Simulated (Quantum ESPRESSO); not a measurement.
MnSe under changes of volume

One of the cells (24.642 Å³/atom); the others are scaled copies at fixed shape and fractional positions:

```
Se Mn
1.0
     0.00000    2.91000    2.91000
     2.91000    0.00000    2.91000
     2.91000    2.91000    0.00000
Se Mn
1 1
Direct
  0.75000 0.75000 0.75000
  0.00000 0.00000 0.00000
```

```yaml
Program: Quantum ESPRESSO 7.5
Functional: PBE
Potentials_or_basis: SSSP 1.3 efficiency PBE
Cutoff: 884 eV
Density_cutoff: 10612 eV
k_mesh: 8 × 8 × 8
Occupations: fermi-dirac, width 0.05 eV
Spin: collinear spin, ferromagnetic start
Starting_moments: "[0.0, 4.0] μB"
```

```csv
volume (Å³/atom),energy over the lowest point (meV/atom),pressure (GPa),moment (μB per cell)
23.164,54.99,6.1,4.76
23.656,37.58,5.0,4.83
24.149,23.66,3.9,4.87
24.642,13.51,2.8,4.89
25.135,6.44,1.8,4.93
25.628,?,?,?
26.121,0.00,0.1,4.98
```

Q: What does the run at 25.628 Å³/atom give?

A: Energy over the lowest point 1.83 meV/atom; pressure 1.0 GPa; moment 4.96 μB per cell.

Worked out: A Birch-Murnaghan fit of order 3 (a polynomial in V^(-2/3)) to the other rows has its minimum at 26.32 Å³/atom, just outside them, with B0 = V·E''(V) = 36 GPa and B' = 5.2. It gives 1.98 meV/atom at 25.628 Å³/atom, against the run's 1.83, and -dE/dV = 1.0 GPa, against 1.0. A parabola through the other rows of the moment, of slope 0.0456 μB per Å³/atom there, gives 4.96 μB, against the run's 4.96.

Energies are extrapolated to zero smearing.

Caveats: a cell with one magnetic atom can't hold antiferromagnetic order, which such compounds often take.

Cost: 7 timed runs behind this (PBE single point; inputs of 2 atoms) needed 99 s to 2 min of wall time each (median 1.8 min), on 2 threads of AMD EPYC 9R45 (Zen 5). Launch command: `OMP_NUM_THREADS=2 pw.x -in pw.in > pw.out`. The hosts were shared, so the times are rough.
